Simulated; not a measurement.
# HfH2: response to strain

HfH2 is deformed so: equal xy, yz and zx engineering shear strains of +2 %. What stress and forces result, by LAPW, PAW and all-electron datasets made for the crystal?

Computed with an electronic-structure code (DFT LDA, scalar-relativistic, unless a step's input says otherwise).

## 1. The starting structure

The structure is tetragonal, space group I4/mmm (No. 139). The conventional cell has a = 3.478 Å, b = 3.478 Å, c = 4.361 Å, α = 90.00°, β = 90.00°, γ = 90.00°. Hf (site symmetry 4/mmm) is surrounded by 8 H at 2.05 Å. Around H (site symmetry -4m2) lie 4 Hf at 2.05 Å.

Structure file:

```cif
data_structure
_symmetry_space_group_name_H-M 'I4/mmm'
_symmetry_Int_Tables_number 139
_cell_length_a 3.4780
_cell_length_b 3.4780
_cell_length_c 4.3610
_cell_angle_alpha 90.000
_cell_angle_beta 90.000
_cell_angle_gamma 90.000
_cell_volume 52.75
loop_
_atom_site_label
_atom_site_type_symbol
_atom_site_symmetry_multiplicity
_atom_site_Wyckoff_symbol
_atom_site_fract_x
_atom_site_fract_y
_atom_site_fract_z
_atom_site_occupancy
Hf1 Hf 2 a 0.00000 0.00000 0.00000 1
H1 H 4 d 0.00000 0.50000 0.25000 1
```

The file gives the conventional cell by its symmetry; the runs use the cell typed in the input.

Atoms are numbered in the order of the input: Hf1, H2, H3.

## 2. After the deformation

Space group I4/mmm before, C2/m after.

## 3. LAPW, all electrons

Contents of input.yaml:

```yaml
crystal:
  lattice:
    - [-1.699805, 1.743415, 2.1805]
    - [1.743415, -1.699805, 2.1805]
    - [1.734585, 1.734585, -2.14572]
  atoms:
    - { symbol: Hf, position: [0.0, 0.0, 0.0] }
    - { symbol: H, position: [0.75, 0.25, 0.5] }
    - { symbol: H, position: [0.25, 0.75, 0.5] }
kpoints:
  mp_grid: { grid: [12, 12, 12] }
  band_path:
    path:
      - [0.0, 0.0, 0.0]
      - [0.0, 0.0, -0.5]
      - [-0.3215375947, 0.3215375947, -0.5]
      - [0.3215375947, 0.6784624053, -0.5]
      - [0.5, 0.5, -0.5]
      - [0.0, 0.0, 0.0]
      - [-0.5, 0.5, 0.0]
      - [0.0, 0.5, -0.5]
      - [0.0, 0.0, 0.0]
    npoints: 5
scf:
  occupations: { method: fermi_dirac, width: 0.03 }
hamiltonian:
  xc: lda
  pseudopotentials: { kind: all_electron, lapw: { basis_error: 0.0005 } }
output:
  forces: true
  stress: true
  eigenvalues: true
```

Launch:

```
$ dft run input.yaml --threads 1 --pin off --max-ram 4096MiB --backend cpu --events-out ev --progress --plain --runs-dir out
```

What it wrote, shortened:

```text
LAPW: plane waves up to 9.191 Å⁻¹, error target 5.0e-4 eV per atom; small_component_spin mean_spin; H in spheres of 0.658 Å, 1 of its electrons in bands, Dirac shells []; Hf in spheres of 1.376 Å, 42 of its electrons in bands, Dirac shells []
[...]
Pseudopotentials: kind: all_electron
Pseudopotential: Hf, LAPW, valence charge 42, Koelling and Harmon's equation, gaussian nucleus
Pseudopotential: H, LAPW, valence charge 1, Koelling and Harmon's equation, gaussian nucleus
Functional definition: SPW92
[...]
Crystal: 3 atoms, lattice volume = 26.369 Å³
Basis set: ecut = 321.85320240404286 eV, 347 PW (Γ), exchange–correlation at level 2
Bands: 27, of which v1, the nominal top of the filled ones, is band 22 counted from 1 (21 counted from 0)
Symmetry: 4 space group operations
Space group: C2/m (ITA 12), of the structure as read, at distance tolerance 3.0e-5 Å
k-points: 476 of 1728
[...]
SCF iter   1: F=—  HF=-410039.565329 eV  |F-HF|=—  |Δ(HF+E_count)|=         —  Δρ=6.73e-2  dr2=1.11e0  ethr=2.52e-3  ⟨swp⟩=2.0  Hψ=80446  notcnv=0
[...]
the basis was enlarged: its passes take 335.3 KiB over the memory plan, 1 of 1 planned eigensolver slots
[...]
SCF iter   9: F=-410038.894755 eV  HF=-410038.894755 eV  |F-HF|=3.43e-9  |Δ(HF+E_count)|=   3.19e-7  Δρ=1.04e-5  dr2=2.60e-8  ethr=2.96e-9  ⟨swp⟩=2.0  Hψ=37645  notcnv=0
[...]
NSCF: frozen V_eff on 41 k-points
SCF converged after 9 iterations
Free energy (F): -410038.894755 eV
[...]
E sigma→0 (E₀):  -410038.893864 eV
Entropy (-TS):   -0.001782 eV (-0.594 meV/atom)
Fermi energy:    18.203894 eV
[...]
--- Forces (eV/Å), atoms counted from 1 ---
  atom   1  Hf     0.00000000     0.00000000     0.00000000
  atom   2  H      0.07741078    -0.07741078    -0.00000000
  atom   3  H     -0.07741078     0.07741078     0.00000000
[...]
--- Stress (GPa, compression-positive) ---
       -7.991695      -0.141859      -1.087870
       -0.141859      -7.991695      -1.087870
       -1.087870      -1.087870      -8.699666
  P = ⅓ Tr σ = -8.2277 GPa (-82.277 kbar)
--- Band table (eV; the first three rows and the last of 476) ---
[...]
```

It took 1.8 min on 1 thread of Arm Neoverse V2, shared host; peak memory 1.2 GiB.

This run gives: pressure -8.23 GPa; no gap; largest force 0.109 eV/Å.

## 4. Frozen-core PAW

Contents of input.yaml:

```yaml
crystal:
  lattice:
    - [-1.699805, 1.743415, 2.1805]
    - [1.743415, -1.699805, 2.1805]
    - [1.734585, 1.734585, -2.14572]
  atoms:
    - { symbol: Hf, position: [0.0, 0.0, 0.0] }
    - { symbol: H, position: [0.75, 0.25, 0.5] }
    - { symbol: H, position: [0.25, 0.75, 0.5] }
kpoints:
  mp_grid: { grid: [12, 12, 12] }
scf:
  occupations: { method: fermi_dirac, width: 0.03 }
hamiltonian:
  xc: lda
  pseudopotentials: { kind: paw }
output:
  forces: true
  stress: true
  eigenvalues: true
  efg: { contact_densities: true }
```

Launch:

```
$ dft run input.yaml --threads 1 --pin off --max-ram 4096MiB --backend cpu --events-out ev --progress --plain --runs-dir out
```

What it wrote, shortened:

```text
Hf: output.efg is read without spin–orbit coupling, which moves field gradients at and beside such atoms by some per cent and up to a factor of two; PAW files take it under magnetization.noncollinear and magnetization.spin_orbit
[...]
Pseudopotentials: kind: paw
Pseudopotential: Hf, paw, valence charge 26, recommended cutoff 420 eV (normal)
Pseudopotential: H, paw, valence charge 1, recommended cutoff 420 eV (normal)
Functional definition: SPW92
[...]
Crystal: 3 atoms, lattice volume = 26.369 Å³
Basis set: ecut = 420 eV, 529 PW (Γ)
Bands: 18, of which v1, the nominal top of the filled ones, is band 14 counted from 1 (13 counted from 0)
Symmetry: 4 space group operations
Space group: C2/m (ITA 12), of the structure as read, at distance tolerance 3.0e-5 Å
k-points: 476 of 1728
[...]
--- Stress (GPa, compression-positive) ---
       -8.019320      -0.141976      -1.086728
       -0.141976      -8.019320      -1.086728
       -1.086728      -1.086728      -8.721680
  P = ⅓ Tr σ = -8.2534 GPa (-82.534 kbar)
--- PAW observables at the nuclei: V_zz in 10²¹ V/m², potentials from the cell's mean, atoms counted from 1 ---
  atom   1  Hf V_zz =    -5.401971   η = 0.6687   by run symmetry: allowed
            electrostatic potential = -14181.445678 V   contact ρ = 7500112.846175 e/Å³
  atom   2  H  V_zz =    -0.069486   η = 0.8122   by run symmetry: allowed
            electrostatic potential = -50.741786 V   contact ρ = 2.814211 e/Å³
  atom   3  H  V_zz =    -0.069486   η = 0.8122   by run symmetry: allowed
            electrostatic potential = -50.741786 V   contact ρ = 2.814211 e/Å³
--- Band table (eV; the first three rows and the last of 476) ---
  k-point 0: bands = ["-44.4756", "-12.9826", "-12.9467", "-12.8981", "5.4141", "5.5184", "5.5220", "5.5273", "5.5474", "5.5528", "5.5813", "6.7690", "16.9497", "17.3387", "17.5171", "18.2658", "19.7484", "21.1089"]
[...]
```

Run time: 12 s. Hardware: 1 thread of Arm Neoverse V2, shared host; peak memory 0.5 GiB.

Read from it: pressure -8.25 GPa; no gap; largest force 0.109 eV/Å; Vzz Hf1 -5.40 (η = 0.67), H2 -0.07 (η = 0.81) (10²¹ V/m²).

## 5. Datasets made for this crystal

input.yaml: that of step 4 with these lines changed.

```diff
@@ -15,3 +15,3 @@
   xc: lda
-  pseudopotentials: { kind: paw }
+  pseudopotentials: { kind: all_electron, datasets: crystal }
 output:
```

Launch:

```
$ dft run input.yaml --threads 1 --pin off --max-ram 4096MiB --backend cpu --events-out ev --progress --plain --runs-dir out
```

What it wrote, shortened:

```text
[...]
band count auto-derived: 20 (N_el = 28.0; filled up to band 14; 18 by the electrons, moments and atoms)
Hf: output.efg is read without spin–orbit coupling, which moves field gradients at and beside such atoms by some per cent and up to a factor of two; PAW files take it under magnetization.noncollinear and magnetization.spin_orbit
[...]
Pseudopotentials: kind: all_electron
Pseudopotential: Hf, paw, valence charge 26, recommended cutoff 420 eV (normal), Koelling and Harmon's equation, gaussian nucleus
Pseudopotential: H, paw, valence charge 1, recommended cutoff 420 eV (normal), Koelling and Harmon's equation, gaussian nucleus
Functional definition: SPW92
[...]
Crystal: 3 atoms, lattice volume = 26.369 Å³
Basis set: ecut = 420 eV, 529 PW (Γ)
Bands: 20, of which v1, the nominal top of the filled ones, is band 14 counted from 1 (13 counted from 0)
Symmetry: 4 space group operations
[...]
--- Stress (GPa, compression-positive) ---
       -7.992558      -0.141966      -1.087747
       -0.141966      -7.992558      -1.087747
       -1.087747      -1.087747      -8.699873
  P = ⅓ Tr σ = -8.2283 GPa (-82.283 kbar)
--- PAW observables at the nuclei: V_zz in 10²¹ V/m², potentials from the cell's mean, atoms counted from 1 ---
  atom   1  Hf V_zz =    -5.555239   η = 0.6555   by run symmetry: allowed
            electrostatic potential = -14175.533983 V   contact ρ = 7496460.841838 e/Å³
  atom   2  H  V_zz =    -0.066713   η = 0.8604   by run symmetry: allowed
            electrostatic potential = -50.753695 V   contact ρ = 2.819570 e/Å³
  atom   3  H  V_zz =    -0.066713   η = 0.8604   by run symmetry: allowed
            electrostatic potential = -50.753695 V   contact ρ = 2.819570 e/Å³
--- Band table (eV; the first three rows and the last of 476) ---
  k-point 0: bands = ["-44.2071", "-12.7145", "-12.6791", "-12.6308", "5.6841", "5.7876", "5.7910", "5.7972", "5.8176", "5.8228", "5.8504", "7.0344", "17.2199", "17.6030", "17.7815", "18.5303", "20.0131", "21.3732"]
[...]
```

It took 82 s on 1 thread of Arm Neoverse V2, shared host; peak memory 1.4 GiB.

This run gives: pressure -8.23 GPa; no gap; largest force 0.109 eV/Å; Vzz Hf1 -5.56 (η = 0.66), H2 -0.07 (η = 0.86) (10²¹ V/m²).

## 6. Side by side

Stress (GPa, compression positive):

| method | xx | yy | zz | yz | xz | xy |
| --- | --- | --- | --- | --- | --- | --- |
| LAPW | -7.99 | -7.99 | -8.70 | -1.09 | -1.09 | -0.14 |
| PAW | -8.02 | -8.02 | -8.72 | -1.09 | -1.09 | -0.14 |
| crystal datasets | -7.99 | -7.99 | -8.70 | -1.09 | -1.09 | -0.14 |

Forces (eV/Å):

| atom | LAPW x | LAPW y | LAPW z | PAW x | PAW y | PAW z | crystal datasets x | crystal datasets y | crystal datasets z |
| --- | --- | --- | --- | --- | --- | --- | --- | --- | --- |
| Hf1 | 0.000 | 0.000 | 0.000 | 0.000 | 0.000 | 0.000 | 0.000 | 0.000 | 0.000 |
| H2 | 0.077 | -0.077 | 0.000 | 0.077 | -0.077 | 0.000 | 0.077 | -0.077 | 0.000 |
| H3 | -0.077 | 0.077 | 0.000 | -0.077 | 0.077 | 0.000 | -0.077 | 0.077 | 0.000 |

```
          method  pressure (GPa)  largest force (eV/Å)  Vzz Hf1 (10²¹ V/m²)  Vzz H2 (10²¹ V/m²)  SCF cycles, by the record's count
            LAPW           -8.23                 0.109                    –                   –                                  9
             PAW           -8.25                 0.109                -5.40               -0.07                                  7
crystal datasets           -8.23                 0.109                -5.56               -0.07                                 10
```

## 7. Outcome

| quantity | value |
| --- | --- |
| pressure | LAPW -8.23, PAW -8.25, crystal datasets -8.23 GPa |
| largest shear or deviatoric stress (LAPW) | 1.09 GPa |

**Reading.** The largest part of the stress beyond the pressure is 1.09 GPa in size; the atoms are carried along and not relaxed. No run of the undeformed cell stands beside it, so pressure and stress hold what the given cell had before the change, as far as its symmetry allows. PAW: stress within 0.03 GPa of LAPW, forces within 1 meV/Å. Crystal datasets: stress within 0.01 GPa of LAPW, forces within 1 meV/Å. Spin-orbit coupling is left out, though the cell holds Hf; in elements this heavy it can shift bands and gaps by tenths of an eV.
